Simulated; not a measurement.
**SiO$_{2}$: zone-centre modes**

Level of theory: DFT PBE, scalar-relativistic, plane waves, PAW. Cutoff 420 eV, Γ-centred 6×6×4 k-points, Gaussian smearing of 0.05 eV. No spin polarisation.

Reference structure (relaxed at this level):

```
CELL_PARAMETERS angstrom
4.34600 -2.50905 0.00010
4.34600 2.50905 0.00010
0.00012 0.00000 5.50735
ATOMIC_POSITIONS crystal
Si 0.47612 0.00012 0.16667
Si 0.52368 0.47632 0.50000
Si 0.99988 0.52388 0.83333
O 0.25617 0.58566 0.70582
O 0.84177 0.41448 0.62752
O 0.58552 0.15823 0.37248
O 0.15799 0.25643 0.03921
O 0.41434 0.74383 0.29418
O 0.74357 0.84201 0.96079
```

Harmonic modes by finite displacements of 0.02 Å, without the LO–TO term.

Q: At this geometry, is the structure stable against these modes?

A: Yes: no mode is imaginary beyond 10 cm⁻¹, and only the three translations lie near zero.

Q: List the wavenumbers in cm⁻¹.

A: 0, 0, 0, 114, 114, 162, 246, 246, 339, 349, 373, 373, 415, 415, 431, 454, 660, 661, 747, 759, 759, 1029, 1029, 1035, 1047, 1130, 1130.

Cost: 1 run of about 13 core-minutes, on Arm Neoverse V1 (shared hosts).